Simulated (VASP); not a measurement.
# In2Se3 (P1) in VASP: convergence with ENCUT

Aim: find how far ENCUT must go before the results for In2Se3 settle, at PBE. This setting moves, with any that are tied to it; all else stays.

Program: VASP 6.6.1. These are calculated values, not measurements. Logs are shortened: lines on timing, memory, paths and dates and some standing lists are left out, and cuts for length are marked.

## Step 1: The cell of the first run

The typed cell holds 5 atoms: a = 3.975 Å, b = 3.976 Å, c = 9.864 Å, α = 89.81°, β = 89.90°, γ = 60.03°.

The cell comes from a database or a generator and needn't be the stable form of this composition.

The cell isn't the ideal one: atoms moved at random, drawn with an rms of 0.02 Å.

## Step 2: With ENCUT 200 eV

INCAR reads:

```
PREC = Accurate
ENCUT = 200
EDIFF = 1E-6
ISMEAR = 0
SIGMA = 0.02
LREAL = F
LASPH = T
NELM = 80
ALGO = Normal
ISIF = 2
LWAVE = F
LCHARG = F
GGA = PE
NBANDS = 30
```

KPOINTS reads:

```
Automatic mesh
0
Gamma
  6 6 3
```

POSCAR reads:

```
In2Se3
1.0
    3.9754087609      0.0000000000      0.0000000000
    1.9860987340      3.4440312671      0.0000000000
    0.0164400351      0.0283337680      9.8640783640
In Se
2 3
Direct
    0.6697350000      0.6637810000      0.1896590000
    0.3304630000      0.3364220000      0.8099220000
    0.6681350000      0.6722650000      0.6781430000
    0.3403290000      0.3259510000      0.3240010000
   -0.0043880000      0.0029600000     -0.0003550000
```

Potentials or basis: VASP PAW PBE potentials, release 64 (In_d, Se).

The run is started by

```console
$ cat potpaw_PBE.64/In_d/POTCAR potpaw_PBE.64/Se/POTCAR > POTCAR
$ mpirun -np 1 vasp_std > vasp.out
```

OUTCAR:

```text
PREC = Accurate
   ENCUT = 200
   EDIFF = 1E-6
   ISMEAR = 0
   LREAL = F
   LASPH = T
   NELM = 80
   ISIF = 2
   GGA = PE

 Found     56 irreducible k-points:

 Following reciprocal coordinates:
            Coordinates               Weight
  0.000000  0.000000  0.000000      1.000000
  0.166667  0.000000  0.000000      2.000000
  0.333333  0.000000 -0.000000      2.000000
  0.500000 -0.000000 -0.000000      1.000000
  0.000000  0.166667  0.000000      2.000000
  0.166667  0.166667  0.000000      2.000000
   k-points           NKPTS =     56   k-points in BZ     NKDIM =     56   number of bands    NBANDS=     30
   number of dos      NEDOS =    301   number of ions     NIONS =      5
   total plane-waves  NPLWV =  15552
   dimension x,y,z NGX =    18 NGY =   18 NGZ =   48
   dimension x,y,z NGXF=    36 NGYF=   36 NGZF=   96
   ions per type =               2   3
   NGX,Y,Z   is equivalent  to a cutoff of   7.53,  7.53,  8.09 a.u.
   NGXF,Y,Z  is equivalent  to a cutoff of  15.05, 15.05, 16.18 a.u.
 SYSTEM =  unknown system
   PREC   = accura    normal or accurate (medium, high low for compatibility)
   ISTART =      0    job   : 0-new  1-cont  2-samecut
   ICHARG =      2    charge: 1-file 2-atom 10-const
   ISPIN  =      1    spin polarized calculation?
   LNONCOLLINEAR =      F non collinear calculations
   LSORBIT =      F    spin-orbit coupling
   LASPH  =      T    aspherical Exc in radial PAW
   ENCUT  =  200.0 eV  14.70 Ry    3.83 a.u.   4.58  4.58 11.37*2*pi/ulx,y,z
   NELM   =     80;   NELMIN=  2; NELMDL= -5     # of ELM steps
   EDIFF  = 0.1E-05   stopping-criterion for ELM
   LREAL  =      F    real-space projection
   EDIFFG = 0.1E-04   stopping-criterion for IOM
   NSW    =      0    number of steps for IOM
   IBRION =     -1    ionic relax: 0-MD 1-quasi-New 2-CG
   NFREE  =      0    steps in history (QN), initial steepest desc. (CG)
   ISIF   =      2    stress and relaxation
   ISYM   =      2    0-nonsym 1-usesym 2-fastsym
   POTIM  = 0.5000    time-step for ionic-motion
   TEBEG  =    0.0;   TEEND  =   0.0 temperature during run
   PSTRESS=    0.0 pullay stress
   NELECT =      44.0000    total number of electrons
   NUPDOWN=      -1.0000    fix difference up-down
   EMIN   =  10.00;   EMAX   =-10.00  energy-range for DOS
   EFERMI =   0.00;   METHOD = LEGACY
   ISMEAR =     0;   SIGMA  =   0.02  broadening in eV -4-tet -1-fermi 0-gaus
   EFERMI_NEDOS =   21; number of points for ismear=-14 and -15
   IALGO  =     38    algorithm
   IMIX   =      4    mixing-type and parameters
     AMIX     =   0.40;   BMIX     =  1.00
     AMIX_MAG =   1.60;   BMIX_MAG =  1.00
  volume/ion in A,a.u.               =      27.01       182.28
  Fermi-wavevector in a.u.,A,eV,Ry     =   1.126481  2.128741 17.265246  1.268960
  Thomas-Fermi vector in A             =   2.263163
   LORBIT       =      0    0 simple, 1 ext, 2 COOP (PROOUT), +10 PAW based schemes
   GGA     = PE    functional components
   LHFCALC =     F    Hartree Fock is set to
   AEXX    =    0.0000 exact exchange contribution
   IVDW    =     0    specifies the selected vdW correction
   LEPSILON=     F    determine dielectric tensor
   LRPA    =     F    only Hartree local field effects (RPA)
 non-spin polarized calculation
 Gauss-broadening in eV      SIGMA  =   0.02
  energy-cutoff  :      200.00
  volume of cell :      135.05
 maximum number of plane-waves:       883
   NGX =  9   NGY =  9   NGZ = 23

 number of electron      44.0000155 magnetization

 Free energy of the ion-electron system (eV)
  ---------------------------------------------------
  ext. energy  EPLUGINS =         0.00000000
  ---------------------------------------------------
  free energy    TOTEN  =       -17.73683401 eV

  energy without entropy =      -17.73683401  energy(sigma->0) =      -17.73683401

 E-fermi :   3.6244     XC(G=0):  -9.1802

 val. band max:        3.5180680996   @ k =   0.1667   0.3333   0.0000
 cond. band min:       3.7243043584   @ k =   0.0000   0.5000   0.0000
 fundamental gap:      0.2062362588
 Fermi energy:         3.6244298236

 k-point     1 :       0.0000    0.0000    0.0000
  band No.  band energies     occupation
      1     -10.5618      2.00000
      2     -10.5574      2.00000
      3     -10.5522      2.00000
      4     -10.5233      2.00000
      5     -10.5221      2.00000
      6     -10.5134      2.00000
[... 22 lines left out ...]
     29       9.7437      0.00000
     30       9.7834      0.00000

 k-point     2 :       0.1667    0.0000    0.0000
  band No.  band energies     occupation
      1     -10.6864      2.00000
      2     -10.6290      2.00000
      3     -10.5510      2.00000
      4     -10.5161      2.00000
      5     -10.5149      2.00000
      6     -10.4814      2.00000
[... 22 lines left out ...]
     29      10.2849      0.00000
     30      10.4066      0.00000

 k-point     3 :       0.3333    0.0000   -0.0000
  band No.  band energies     occupation
      1     -10.8528      2.00000
      2     -10.7670      2.00000
      3     -10.5377      2.00000
      4     -10.5091      2.00000
      5     -10.5019      2.00000
      6     -10.4741      2.00000
[... 22 lines left out ...]
     29       9.7172      0.00000
     30      11.0121      0.00000

 k-point     4 :       0.5000   -0.0000   -0.0000
  band No.  band energies     occupation
      1     -10.9284      2.00000
      2     -10.8280      2.00000
      3     -10.5464      2.00000
      4     -10.5184      2.00000
      5     -10.5107      2.00000
      6     -10.4814      2.00000
[... 22 lines left out ...]
     29       9.5600      0.00000
     30      11.1675      0.00000

 k-point     5 :       0.0000    0.1667    0.0000
  band No.  band energies     occupation
      1     -10.6876      2.00000
      2     -10.6318      2.00000
      3     -10.5519      2.00000
      4     -10.5163      2.00000
      5     -10.5130      2.00000
      6     -10.4823      2.00000
[... 22 lines left out ...]
     29      10.2590      0.00000
     30      10.4380      0.00000

 k-point     6 :       0.1667    0.1667    0.0000
  band No.  band energies     occupation
      1     -10.6844      2.00000
      2     -10.6307      2.00000
      3     -10.5562      2.00000
      4     -10.5158      2.00000
      5     -10.5141      2.00000
      6     -10.4818      2.00000
[... 22 lines left out ...]
     29      10.2725      0.00000
     30      10.4190      0.00000

 [... further k-points ...]

------------------------ aborting loop because EDIFF is reached ----------------------------------------

  FORCE on cell =-STRESS in cart. coord.  units (eV):
  Direction    XX          YY          ZZ          XY          YZ          ZX
  --------------------------------------------------------------------------------------
  -------------------------------------------------------------------------------------
  Total       -5.5620892     -5.4774033     -5.7993688     -0.0555888      0.1239497      0.0359996
  in kB      -65.9846845    -64.9800305    -68.7996012     -0.6594665      1.4704511      0.4270742
  external PRESSURE =     -66.5881054 kB  Pullay stress =       0.0000000 kB

 VOLUME and BASIS-vectors are now :
 -----------------------------------------------------------------------------
  energy-cutoff  :      200.00
  volume of cell :      135.05
      direct lattice vectors                 reciprocal lattice vectors
     3.975408761  0.000000000  0.000000000     0.251546460 -0.145061431 -0.000002564
     1.986098734  3.444031267  0.000000000     0.000000000  0.290357410 -0.000834028
     0.016440035  0.028333768  9.864078364     0.000000000  0.000000000  0.101377946

 POSITION                                       TOTAL-FORCE (eV/Angst)
 -----------------------------------------------------------------------------------
      3.98392      2.29146      1.87081         0.045849     -0.055514     -0.159095
      1.99521      1.18160      7.98913         0.115965      0.006356      0.294895
      4.00244      2.33452      6.68926        -0.095515     -0.025308     -0.417612
      2.00564      1.13177      3.19597        -0.043883      0.056486      0.247122
      3.98028      0.03852      9.86058        -0.022415      0.017980      0.034689
 -----------------------------------------------------------------------------------
    total drift:                                0.000053      0.000089      0.000816

  FREE ENERGIE OF THE ION-ELECTRON SYSTEM (eV)
  ---------------------------------------------------
  free  energy   TOTEN  =       -17.7368340124 eV

  energy  without entropy=      -17.7368340124  energy(sigma->0) =      -17.73683401
```

Wall time 30 s (1 thread of AMD EPYC 9R45 (Zen 5), shared host); peak memory 0.14 GiB.

Results:

```
Free energy            : -17.7368 eV
Largest force          : 0.429 eV/Å
Band gap on the k mesh : 0.21 eV, indirect (least direct gap 0.57 eV)
```

## Step 3: With ENCUT 250 eV

INCAR, as its differences from that of step 2:

```diff
@@ -1,3 +1,3 @@
 PREC = Accurate
-ENCUT = 200
+ENCUT = 250
 EDIFF = 1E-6
```

KPOINTS is that of step 2.

POSCAR is that of step 2.

Potentials or basis: VASP PAW PBE potentials, release 64 (In_d, Se).

The run is started by

```console
$ cat potpaw_PBE.64/In_d/POTCAR potpaw_PBE.64/Se/POTCAR > POTCAR
$ mpirun -np 1 vasp_std > vasp.out
```

Wall time 54 s (1 thread of AMD EPYC 9R45 (Zen 5), shared host); peak memory 0.18 GiB.

What came out:

| Quantity | Value |
| --- | --- |
| Free energy | -17.9654 eV |
| Largest force | 0.411 eV/Å |
| Band gap on the k mesh | 0.21 eV, indirect (least direct gap 0.57 eV) |

## Step 4: With ENCUT 300 eV

INCAR, as its differences from that of step 3:

```diff
@@ -1,3 +1,3 @@
 PREC = Accurate
-ENCUT = 250
+ENCUT = 300
 EDIFF = 1E-6
```

KPOINTS is that of step 3.

POSCAR is that of step 3.

The run is started by

```console
$ cat potpaw_PBE.64/In_d/POTCAR potpaw_PBE.64/Se/POTCAR > POTCAR
$ mpirun -np 1 vasp_std > vasp.out
```

Wall time 59 s (1 thread of AMD EPYC 9R45 (Zen 5), shared host); peak memory 0.19 GiB.

What came out:

```
Free energy            : -17.9704 eV
Pressure               : 1.9 GPa
Largest force          : 0.407 eV/Å
Band gap on the k mesh : 0.21 eV, indirect (least direct gap 0.57 eV)
```

## Step 5: With ENCUT 350 eV

INCAR, as its differences from that of step 4:

```diff
@@ -1,3 +1,3 @@
 PREC = Accurate
-ENCUT = 300
+ENCUT = 350
 EDIFF = 1E-6
```

KPOINTS is that of step 4.

POSCAR is that of step 4.

The run is started by

```console
$ cat potpaw_PBE.64/In_d/POTCAR potpaw_PBE.64/Se/POTCAR > POTCAR
$ mpirun -np 1 vasp_std > vasp.out
```

Run time: 66 s. Hardware: 1 thread of AMD EPYC 9R45 (Zen 5), shared host; peak memory 0.21 GiB.

What came out:

* Free energy: -17.9717 eV
* Pressure: 1.9 GPa
* Largest force: 0.407 eV/Å
* Band gap on the k mesh: 0.21 eV, indirect (least direct gap 0.57 eV)

## Step 6: With ENCUT 400 eV

INCAR, as its differences from that of step 5:

```diff
@@ -1,3 +1,3 @@
 PREC = Accurate
-ENCUT = 350
+ENCUT = 400
 EDIFF = 1E-6
```

KPOINTS is that of step 5.

POSCAR is that of step 5.

Potentials or basis: VASP PAW PBE potentials, release 64 (In_d, Se).

The run is started by

```console
$ cat potpaw_PBE.64/In_d/POTCAR potpaw_PBE.64/Se/POTCAR > POTCAR
$ mpirun -np 1 vasp_std > vasp.out
```

Wall time 90 s (1 thread of AMD EPYC 9R45 (Zen 5), shared host); peak memory 0.26 GiB.

Results:

| Quantity | Value |
| --- | --- |
| Free energy | -17.9762 eV |
| Pressure | 2.0 GPa |
| Largest force | 0.406 eV/Å |
| Band gap on the k mesh | 0.21 eV, indirect (least direct gap 0.57 eV) |

## Step 7: With ENCUT 450 eV

INCAR, as its differences from that of step 6:

```diff
@@ -1,3 +1,3 @@
 PREC = Accurate
-ENCUT = 400
+ENCUT = 450
 EDIFF = 1E-6
```

KPOINTS is that of step 6.

POSCAR is that of step 6.

The run is started by

```console
$ cat potpaw_PBE.64/In_d/POTCAR potpaw_PBE.64/Se/POTCAR > POTCAR
$ mpirun -np 1 vasp_std > vasp.out
```

Wall time 1.8 min (1 thread of AMD EPYC 9R45 (Zen 5), shared host); peak memory 0.27 GiB.

Results:

| Quantity | Value |
| --- | --- |
| Free energy | -17.9772 eV |
| Pressure | 2.1 GPa |
| Largest force | 0.406 eV/Å |
| Band gap on the k mesh | 0.21 eV, indirect (least direct gap 0.57 eV) |

## Step 8: With ENCUT 500 eV

INCAR, as its differences from that of step 7:

```diff
@@ -1,3 +1,3 @@
 PREC = Accurate
-ENCUT = 450
+ENCUT = 500
 EDIFF = 1E-6
```

KPOINTS is that of step 7.

POSCAR is that of step 7.

The run is started by

```console
$ cat potpaw_PBE.64/In_d/POTCAR potpaw_PBE.64/Se/POTCAR > POTCAR
$ mpirun -np 1 vasp_std > vasp.out
```

Wall time 2 min (1 thread of AMD EPYC 9R45 (Zen 5), shared host); peak memory 0.32 GiB.

What came out:

```yaml
Free_energy: -17.9767 eV
Pressure: 2.1 GPa
Largest_force: 0.406 eV/Å
Band_gap_on_the_k_mesh: 0.21 eV, indirect (least direct gap 0.57 eV)
```

## Step 9: With ENCUT 600 eV

INCAR, as its differences from that of step 8:

```diff
@@ -1,3 +1,3 @@
 PREC = Accurate
-ENCUT = 500
+ENCUT = 600
 EDIFF = 1E-6
```

KPOINTS is that of step 8.

POSCAR is that of step 8.

Potentials or basis: VASP PAW PBE potentials, release 64 (In_d, Se).

The run is started by

```console
$ cat potpaw_PBE.64/In_d/POTCAR potpaw_PBE.64/Se/POTCAR > POTCAR
$ mpirun -np 1 vasp_std > vasp.out
```

It took 2.5 min on 1 thread of AMD EPYC 9R45 (Zen 5), shared host; peak memory 0.38 GiB.

What came out:

```
Free energy            : -17.9767 eV
Pressure               : 2.1 GPa
Largest force          : 0.406 eV/Å
Band gap on the k mesh : 0.21 eV, indirect (least direct gap 0.57 eV)
```

## Step 10: With ENCUT 800 eV

INCAR, as its differences from that of step 9:

```diff
@@ -1,3 +1,3 @@
 PREC = Accurate
-ENCUT = 600
+ENCUT = 800
 EDIFF = 1E-6
```

KPOINTS is that of step 9.

POSCAR is that of step 9.

The run is started by

```console
$ cat potpaw_PBE.64/In_d/POTCAR potpaw_PBE.64/Se/POTCAR > POTCAR
$ mpirun -np 1 vasp_std > vasp.out
```

Run time: 4.5 min. Hardware: 1 thread of AMD EPYC 9R45 (Zen 5), shared host; peak memory 0.6 GiB.

It converged, with:

```yaml
Free_energy: -17.9769 eV
Pressure: 2.1 GPa
Largest_force: 0.406 eV/Å
Band_gap_on_the_k_mesh: 0.21 eV, indirect (least direct gap 0.57 eV)
```

## Step 11: The series at a glance

```
 ENCUT  energy less the tightest run, at zero smearing (meV/atom)  largest force (eV/Å)  gap on the mesh (eV)  SCF cycles  CPU time (s)  peak memory (GiB)
200 eV                                                      48.01                 0.429                 0.206          15            30               0.14
250 eV                                                       2.30                 0.411                 0.208          15            54               0.18
300 eV                                                       1.29                 0.407                 0.209          15            59               0.19
350 eV                                                       1.03                 0.407                 0.210          15            66               0.21
400 eV                                                       0.13                 0.406                 0.211          15            90               0.26
450 eV                                                      -0.07                 0.406                 0.211          15           100               0.27
500 eV                                                       0.03                 0.406                 0.211          15           120               0.32
600 eV                                                       0.04                 0.406                 0.211          15           150               0.38
800 eV                                                       0.00                 0.406                 0.211          14           270                0.6
```

Against the tightest run, the energy stays within 1 meV/atom from 400 eV on; the largest force stays within 0.005 eV/Å from 300 eV on; the gap on the mesh stays within 0.01 eV from 200 eV on. The tightest run that finished is the yardstick and may itself not be fully converged.

Caveats: spin-orbit coupling is left out, which moves the levels of the heavy elements; an odd mesh through Γ misses points on the zone boundary, where band edges often lie.
